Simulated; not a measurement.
Crystal: MnN.

```xyz
2
Lattice="0.0000 2.1155 2.1155 2.1155 0.0000 2.1155 2.1155 2.1155 0.0000" Properties=species:S:1:pos:R:3 pbc="T T T"
Mn    0.0000    0.0000    0.0000
N     3.1732    3.1732    3.1732
```

Measurements of this composition are mostly on another form, of space group No. 139.

Base run:

| Property | Result |
| --- | --- |
| Program | unnamed code |
| Functional | PBE |
| Potentials or basis | built-in PAW |
| Cutoff | 420 eV (not typed: the program's choice for these potentials) |
| k mesh | 8 × 8 × 8 |
| Occupations | fermi-dirac, width 0.05 eV |
| Spin | collinear spin, ferromagnetic start |
| Starting moments | [4.0, 0.0] μB |
| Hubbard terms | Mn d U = 6 eV |

Its results: band gap on the k mesh none (metal or under the smearing width); pressure 87.1 GPa; net moment 4.00 μB per cell; site moments Mn +3.34; N -0.19 μB.

Task: The run is repeated on the same cell with these changes: hubbard terms from Mn d U = 6 eV to Mn d U = 3 eV. What comes out?

Result: Band gap on the k mesh none (metal or under the smearing width); pressure 47.1 GPa; net moment 3.00 μB per cell; site moments Mn +2.60; N -0.14 μB.

Caveats: the magnetic or orbital state may not be the lowest; the pressure on the cell as given is tens of GPa; a cell with one magnetic atom can't hold antiferromagnetic order, which such compounds often take.

Timing: of two timed runs behind this (PBE+U single point; inputs of 2 atoms), the shorter needed 2 s of wall time and the longer 2.5 s, on 2 threads of Arm Neoverse V2. Launch command: `dft run input.yaml --threads 2 --pin off --max-ram 5632MiB --backend cpu --events-out ev --progress --plain --runs-dir out`. The hosts were shared with other jobs. The program was a development build.
